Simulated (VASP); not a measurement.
# FeBiO3 (R3c) in VASP: single point with LDA+U

Aim: the single point of FeBiO3 with LDA+U.

Program: VASP 6.6.1. These are calculated values, not measurements. Logs are shortened: lines on timing, memory, paths and dates and some standing lists are left out, and cuts for length are marked.

### Step 1. The cell of the first run

Symmetry: R3c, No. 161, trigonal system. Conventional cell: a = 5.518 Å, b = 5.518 Å, c = 13.614 Å, α = 90.00°, β = 90.00°, γ = 120.00°. Fe (site symmetry 3) has 6 O at 1.95 to 2.07 Å within 2.6 Å. Within 4.0 Å of Bi (site symmetry 3) lie 12 O at 2.30 to 3.32 Å and 8 Fe at 3.07 to 3.74 Å and 6 Bi at 3.91 Å. Within 3.0 Å of O (site symmetry 1) lie 2 Fe at 1.95 to 2.07 Å and 2 Bi at 2.30 to 2.43 Å and 8 O at 2.70 to 3.00 Å.

### Step 2. Single point, LDA+U, collinear spin, antiferromagnetic start

Contents of INCAR:

```
PREC     = Accurate       # precision mode
ENCUT    = 520            # plane-wave cutoff, eV
EDIFF    = 1E-7           # SCF threshold, eV
ISMEAR   = 0              # smearing method
SIGMA    = 0.02           # smearing width, eV
LREAL    = F              # projectors in reciprocal space
LASPH    = T              # aspherical terms in the spheres
NELM     = 150            # most SCF steps
ALGO     = Normal         # electronic algorithm
ISIF     = 2              # what is computed and relaxed
LWAVE    = F              # write WAVECAR
LCHARG   = T              # write CHGCAR
ISPIN    = 2              # spin polarisation
MAGMOM   = 4.17 -4.17 0 0 0 0 0 0 0 0 # initial moments
LORBIT   = 11             # projections on sites
LMAXMIX  = 4              # l up to which the mixer works
LDAU     = T              # DFT+U
LDAUTYPE = 2            
LDAUL    = 2 -1 -1        # shell
LDAUU    = 5.3 0 0        # U, eV
LDAUJ    = 0 0 0        
LDAUPRINT= 1            
LELF     = T              # ELF
LVHAR    = T            
NBANDS   = 56             # bands
```

Contents of KPOINTS:

```
regular mesh
0
Gamma
  6 6 6
```

Contents of POSCAR:

```
FeBiO3
1.0
    2.7592191067      1.5930358940      4.5379273718
   -2.7592191067      1.5930358940      4.5379273718
    0.0000000000     -3.1860717880      4.5379273718
Fe Bi O
2 2 6
Direct
    0.2220776686      0.2220776686      0.2220776686
    0.7220776330      0.7220776330      0.7220776330
   -0.0030990893     -0.0030990893     -0.0030990893
    0.4969008141      0.4969008141      0.4969008141
    0.3915946957      0.5372976516      0.9362291911
    0.9362291911      0.3915946957      0.5372976516
    0.5372976516      0.9362291911      0.3915946957
    0.4362291017      0.0372983712      0.8915939622
    0.0372983712      0.8915939622      0.4362291017
    0.8915939622      0.4362291017      0.0372983712
```

Potentials or basis: VASP PAW LDA potentials, release 64 (Fe, Bi_d, O).

Run with:

```bash
$ cat potpaw_LDA.64/Fe/POTCAR potpaw_LDA.64/Bi_d/POTCAR potpaw_LDA.64/O/POTCAR > POTCAR
$ mpirun -np 1 vasp_std > vasp.out
```

OUTCAR:

```text
PREC = Accurate
   ENCUT = 520
   EDIFF = 1E-7
   ISMEAR = 0
   LREAL = F
   LASPH = T
   NELM = 150
   ISIF = 2
   ISPIN = 2
   LORBIT = 11

 ion  position               nearest neighbor table
   1  0.222  0.222  0.222-   5 1.95   6 1.95   7 1.95   9 2.07   8 2.07  10 2.07   3 3.07   4 3.28
                             4 3.28   4 3.28   3 3.51   3 3.51   3 3.51
   2  0.722  0.722  0.722-   9 1.95  10 1.95   8 1.95   5 2.07   7 2.07   6 2.07   4 3.07   3 3.28
                             3 3.28   3 3.28   4 3.51   4 3.51   4 3.51
   3  0.997  0.997  0.997-   9 2.30   8 2.30  10 2.30   7 2.43   6 2.43   5 2.43   1 3.07   2 3.28
                             2 3.28   2 3.28   1 3.51   1 3.51   1 3.51   4 3.91   4 3.91   4 3.91
   4  0.497  0.497  0.497-   5 2.30   7 2.30   6 2.30   8 2.43  10 2.43   9 2.43   2 3.07   1 3.28
                             1 3.28   1 3.28   2 3.51   2 3.51   2 3.51   3 3.91   3 3.91   3 3.91
   5  0.392  0.537  0.936-   1 1.95   2 2.07   4 2.30   3 2.43
   6  0.936  0.392  0.537-   1 1.95   2 2.07   4 2.30   3 2.43
   7  0.537  0.936  0.392-   1 1.95   2 2.07   4 2.30   3 2.43
   8  0.436  0.037  0.892-   2 1.95   1 2.07   3 2.30   4 2.43
   9  0.037  0.892  0.436-   2 1.95   1 2.07   3 2.30   4 2.43
  10  0.892  0.436  0.037-   2 1.95   1 2.07   3 2.30   4 2.43

  LATTYP: Found a trigonal (rhomboedric) cell.
 ALAT       =     5.5447126409
 COS(alpha) =     0.5047274181

  Lattice vectors:

 A1 = (   2.7592191067,   1.5930358940,   4.5379273718)
 A2 = (  -2.7592191067,   1.5930358940,   4.5379273718)
 A3 = (   0.0000000000,  -3.1860717880,   4.5379273718)

Analysis of symmetry for initial positions (statically):
=====================================================================
 Subroutine PRICEL returns:
 Original cell was already a primitive cell.

 Routine SETGRP: Setting up the symmetry group for a
 trigonal (rhombohedral) supercell.

 Subroutine GETGRP returns: Found  6 space group operations
 (whereof  3 operations were pure point group operations)
 out of a pool of 12 trial point group operations.

The static configuration has the point symmetry C_3 .
 The point group associated with its full space group is C_3v.

Analysis of symmetry for dynamics (positions and initial velocities):
=====================================================================
 Subroutine PRICEL returns:
 Original cell was already a primitive cell.

 Routine SETGRP: Setting up the symmetry group for a
 trigonal (rhombohedral) supercell.

 Subroutine GETGRP returns: Found  6 space group operations
 (whereof  3 operations were pure point group operations)
 out of a pool of 12 trial point group operations.

The dynamic configuration has the point symmetry C_3 .
 The point group associated with its full space group is C_3v.

Analysis of structural, dynamic, and magnetic symmetry:
=====================================================================
 Subroutine PRICEL returns:
 Original cell was already a primitive cell.

 Routine SETGRP: Setting up the symmetry group for a
 trigonal (rhombohedral) supercell.

 Subroutine GETGRP returns: Found  6 space group operations
 (whereof  3 operations were pure point group operations)
 out of a pool of 12 trial point group operations.

The overall configuration has the point symmetry C_3 .
 The point group associated with its full space group is C_3v.

 Subroutine INISYM returns: Found  6 space group operations
 (whereof  3 operations are pure point group operations),
 and found     1 'primitive' translations

----------------------------------------------------------------------------------------

                                     Primitive cell

  volume of cell :     119.6797

  direct lattice vectors                    reciprocal lattice vectors
     2.759219107  1.593035894  4.537927372     0.181210691  0.104622041  0.073454973
    -2.759219107  1.593035894  4.537927372    -0.181210691  0.104622041  0.073454973
     0.000000000 -3.186071788  4.537927372     0.000000000 -0.209244082  0.073454973

  length of vectors
[... 174 lines left out ...]
  o =  1.0612  v = -0.4765 -0.0000 -0.0000  0.7900  0.3858  0.0000  0.0000  0.0000  0.0000  0.0000      0.0000  0.0000  0.0000  0.0000  0.0000  0.0000  0.0000  0.0000  0.0000  0.0000

atom =   2  type =  1  l = 2

 onsite density matrix

spin component  1

  0.1691  0.0622 -0.0000 -0.0730 -0.0000
  0.0622  0.2168  0.0000 -0.0000 -0.0730
 -0.0000  0.0000  0.0949  0.0000 -0.0000
 -0.0730 -0.0000  0.0000  0.2168 -0.0622
 -0.0000 -0.0730 -0.0000 -0.0622  0.1691

spin component  2

  1.0132  0.0234  0.0000 -0.0290  0.0000
  0.0234  1.0323  0.0000  0.0000 -0.0290
  0.0000  0.0000  0.9843  0.0000 -0.0000
 -0.0290  0.0000  0.0000  1.0323 -0.0234
  0.0000 -0.0290 -0.0000 -0.0234  1.0132

 occupancies and eigenvectors

  o =  0.0941  v = -0.5111  0.6159  0.0000  0.0003  0.5996  0.0000  0.0000  0.0000  0.0000  0.0000      0.0000  0.0000  0.0000  0.0000  0.0000  0.0000  0.0000  0.0000  0.0000  0.0000
  o =  0.0941  v = -0.5996  0.0003 -0.0000 -0.6159 -0.5111  0.0000  0.0000  0.0000  0.0000  0.0000      0.0000  0.0000  0.0000  0.0000  0.0000  0.0000  0.0000  0.0000  0.0000  0.0000
  o =  0.0949  v =  0.0000  0.0000 -1.0000  0.0000  0.0000  0.0000  0.0000  0.0000  0.0000  0.0000      0.0000  0.0000  0.0000  0.0000  0.0000  0.0000  0.0000  0.0000  0.0000  0.0000
  o =  0.2918  v =  0.3997  0.7879  0.0000  0.0001 -0.4685  0.0000  0.0000  0.0000  0.0000  0.0000      0.0000  0.0000  0.0000  0.0000  0.0000  0.0000  0.0000  0.0000  0.0000  0.0000
  o =  0.2918  v = -0.4685 -0.0001  0.0000  0.7879 -0.3997  0.0000  0.0000  0.0000  0.0000  0.0000      0.0000  0.0000  0.0000  0.0000  0.0000  0.0000  0.0000  0.0000  0.0000  0.0000
  o =  0.9843  v =  0.0000  0.0000  0.0000  0.0000  0.0000 -0.0000  0.0000  1.0000  0.0000  0.0000      0.0000  0.0000  0.0000  0.0000  0.0000  0.0000  0.0000  0.0000  0.0000  0.0000
  o =  0.9843  v =  0.0000  0.0000  0.0000  0.0000  0.0000 -0.4970  0.6131 -0.0000  0.0001  0.6141      0.0000  0.0000  0.0000  0.0000  0.0000  0.0000  0.0000  0.0000  0.0000  0.0000
  o =  0.9843  v =  0.0000  0.0000  0.0000  0.0000  0.0000  0.6141 -0.0001 -0.0000  0.6131  0.4970      0.0000  0.0000  0.0000  0.0000  0.0000  0.0000  0.0000  0.0000  0.0000  0.0000
  o =  1.0612  v =  0.0000  0.0000  0.0000  0.0000  0.0000  0.3858  0.7900  0.0000 -0.0001 -0.4765      0.0000  0.0000  0.0000  0.0000  0.0000  0.0000  0.0000  0.0000  0.0000  0.0000
  o =  1.0612  v =  0.0000  0.0000  0.0000  0.0000  0.0000 -0.4765  0.0001  0.0000  0.7900 -0.3858      0.0000  0.0000  0.0000  0.0000  0.0000  0.0000  0.0000  0.0000  0.0000  0.0000

 number of electron      82.0000000 magnetization       0.0000000

 Free energy of the ion-electron system (eV)
  ---------------------------------------------------
  ext. energy  EPLUGINS =         0.00000000
  ---------------------------------------------------
  free energy    TOTEN  =       -69.64553933 eV

  energy without entropy =      -69.64553933  energy(sigma->0) =      -69.64553933

 E-fermi :   5.9023     XC(G=0): -12.0482

 val. band max:        5.8119667258   @ k =   0.5000   0.3333   0.1667
 cond. band min:       8.0382232816   @ k =   0.5000   0.5000   0.5000
 fundamental gap:      2.2262565558
 Fermi energy:         5.9023199933

 spin component 1

 k-point     1 :       0.0000    0.0000    0.0000
  band No.  band energies     occupation
      1     -16.2100      1.00000
      2     -16.2100      1.00000
      3     -16.1183      1.00000
      4     -16.1030      1.00000
      5     -16.1030      1.00000
      6     -16.0427      1.00000
[... 2681 lines left out ...]
     52      11.6211      0.00000
     53      16.3479      0.00000

 [... further k-points ...]

 [bands above 53 left out]

------------------------ aborting loop because EDIFF is reached ----------------------------------------

  FORCE on cell =-STRESS in cart. coord.  units (eV):
  Direction    XX          YY          ZZ          XY          YZ          ZX
  --------------------------------------------------------------------------------------
  -------------------------------------------------------------------------------------
  Total       -1.9934623     -1.9934623     -1.8059105      0.0000000      0.0000000      0.0000000
  in kB      -26.6868962    -26.6868962    -24.1761018      0.0000000      0.0000000      0.0000000
  external PRESSURE =     -25.8499647 kB  Pullay stress =       0.0000000 kB

 VOLUME and BASIS-vectors are now :
 -----------------------------------------------------------------------------
  energy-cutoff  :      520.00
  volume of cell :      119.68
      direct lattice vectors                 reciprocal lattice vectors
     2.759219107  1.593035894  4.537927372     0.181210691  0.104622041  0.073454973
    -2.759219107  1.593035894  4.537927372    -0.181210691  0.104622041  0.073454973
     0.000000000 -3.186071788  4.537927372     0.000000000 -0.209244082  0.073454973

 POSITION                                       TOTAL-FORCE (eV/Angst)
 -----------------------------------------------------------------------------------
      0.00000      0.00000      3.02332         0.000000      0.000000     -0.139023
      0.00000      0.00000      9.83021         0.000000      0.000000     -0.139023
      0.00000      0.00000     13.57159         0.000000      0.000000     -0.064617
      0.00000      0.00000      6.76470         0.000000      0.000000     -0.064617
     -0.40203     -1.50313      8.46379         0.113808     -0.128882      0.067880
      1.50277      0.40340      8.46379         0.054711      0.163001      0.067880
     -1.10074      1.09973      8.46379        -0.168519     -0.034120      0.067880
      1.10074     -2.08634      6.19482         0.168519     -0.034120      0.067880
     -2.35719      0.08990      6.19482        -0.113808     -0.128882      0.067880
      1.25645      1.99643      6.19482        -0.054711      0.163001      0.067880
 -----------------------------------------------------------------------------------
    total drift:                                0.000117     -0.000000      0.001471

  FREE ENERGIE OF THE ION-ELECTRON SYSTEM (eV)
  ---------------------------------------------------
  free  energy   TOTEN  =       -69.6455393331 eV

  energy  without entropy=      -69.6455393331  energy(sigma->0) =      -69.64553933

 total charge

# of ion       s       p       d       tot
------------------------------------------
    1        0.397   0.582   5.911   6.890
    2        0.397   0.582   5.911   6.890
    3        1.654   0.876  10.032  12.562
    4        1.654   0.876  10.032  12.562
    5        1.560   3.426   0.000   4.986
    6        1.560   3.426   0.000   4.986
    7        1.560   3.426   0.000   4.986
    8        1.560   3.426   0.000   4.986
    9        1.560   3.426   0.000   4.986
   10        1.560   3.426   0.000   4.986
--------------------------------------------------
tot         13.463  23.470  31.886  68.820

 magnetization (x)

# of ion       s       p       d       tot
------------------------------------------
    1        0.007   0.014   4.200   4.220
    2       -0.007  -0.014  -4.200  -4.220
    3        0.001  -0.003   0.001  -0.002
    4       -0.001   0.003  -0.001   0.002
    5        0.000   0.036   0.000   0.036
    6        0.000   0.036   0.000   0.036
    7        0.000   0.036   0.000   0.036
    8       -0.000  -0.036   0.000  -0.036
    9       -0.000  -0.036   0.000  -0.036
   10       -0.000  -0.036   0.000  -0.036
--------------------------------------------------
tot          0.000   0.000   0.000   0.000
```

Wall time 18 min (1 thread of AMD EPYC 7R13, shared host); peak memory 0.41 GiB.

Results:

| Property | Result |
| --- | --- |
| Free energy | -69.6455 eV |
| Pressure | -2.6 GPa |
| Largest force | 0.185 eV/Å |
| Band gap on the k mesh | 2.23 eV (least direct gap 2.25 eV) |
| Net moment | 0.00 μB per cell |
| Site moments | Fe +4.22, -4.22; Bi -0.00, +0.00; O +0.04, -0.04 (each value once) μB |
| Valence electrons inside the program's atomic spheres | Fe 6.89; Bi 12.56; O 4.99 |

Forces in eV/Å, atoms in the order of the input:
```
Fe   0.000  0.000 -0.139
Fe   0.000  0.000 -0.139
Bi   0.000  0.000 -0.065
Bi   0.000  0.000 -0.065
O    0.114 -0.129  0.068
O    0.055  0.163  0.068
O   -0.169 -0.034  0.068
O    0.169 -0.034  0.068
O   -0.114 -0.129  0.068
O   -0.055  0.163  0.068
```

Stress tensor (GPa, compression positive):
```
-2.67  0.00  0.00
 0.00 -2.67  0.00
 0.00  0.00 -2.42
```

Eigenvalues of the final occupation matrices:
| site | spin | trace | eigenvalues |
| --- | --- | --- | --- |
| site 1 d | 1 | 5.08 | 0.98 0.98 0.98 1.06 1.06 |
| site 1 d | 2 | 0.87 | 0.09 0.09 0.09 0.29 0.29 |
| site 2 d | 1 | 0.87 | 0.09 0.09 0.09 0.29 0.29 |
| site 2 d | 2 | 5.08 | 0.98 0.98 0.98 1.06 1.06 |

Caveat: spin-orbit coupling is left out, which moves the levels of the heavy elements. The state reached can hang on the start; a lower one may exist.
